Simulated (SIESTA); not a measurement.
HgPd in SIESTA: the effect of functional

HgPd, a slab with vacuum:

```
CELL_PARAMETERS angstrom
3.02995 0.00000 0.00000
0.00000 3.02995 0.00000
0.00000 0.00000 24.23000
ATOMIC_POSITIONS crystal
Pd 0.50000 0.50000 0.30953
Hg 0.00000 0.00000 0.38572
Pd 0.50000 0.50000 0.46191
Hg 0.00000 0.00000 0.53809
Pd 0.50000 0.50000 0.61428
Hg 0.00000 0.00000 0.69047
```

Alike in all runs:

| Quantity | Value |
| --- | --- |
| Program | SIESTA 5.4.2 |
| Task | band structure |
| Basis | DZP (energy shift 0.003 Ry; two zetas on semicore shells) |
| Grid cutoff | 800 Ry |
| Energy shift | 0.003 Ry |
| k mesh | 9 × 9 × 1 |
| Occupations | fermi-dirac, width 0.05 eV |
| Spin | no spin polarisation |

```tsv
functional	potentials or basis	largest force (eV/Å)
LDA	PseudoDojo 0.4 standard (LDA files)	?
PBEsol	PseudoDojo 0.4 standard (PBEsol files)	0.46
AM05	PseudoDojo 0.4 standard (PBEsol files)	0.48
WC	PseudoDojo 0.4 standard (PBEsol files)	0.48
PBE	PseudoDojo 0.4 standard (PBE files)	0.47
PW91	PseudoDojo 0.4 standard (PBE files)	0.49
revPBE	PseudoDojo 0.4 standard (PBE files)	0.54
RPBE	PseudoDojo 0.4 standard (PBE files)	0.60
BLYP	PseudoDojo 0.4 standard (PBE files)	0.95
```

Task: What does the run with functional LDA give?

Result: Largest force 0.70 eV/Å.

Caveats: the potentials were made for another functional, which shifts forces and pressure (some runs).

Run times: 9 timed runs behind this (inputs of 6 atoms) took 1.7 to 4.4 min of wall time each (median 2.1 min), on one thread of Arm Neoverse V2. Among them: LDA band structure, 1.7 min; PBEsol band structure, 2 min; WC band structure, 2 min; PBE band structure, 2.1 min; PW91 band structure, 2.1 min; AM05 band structure, 4.4 min. This isn't a like-for-like benchmark. The hosts were shared, so the times are rough.
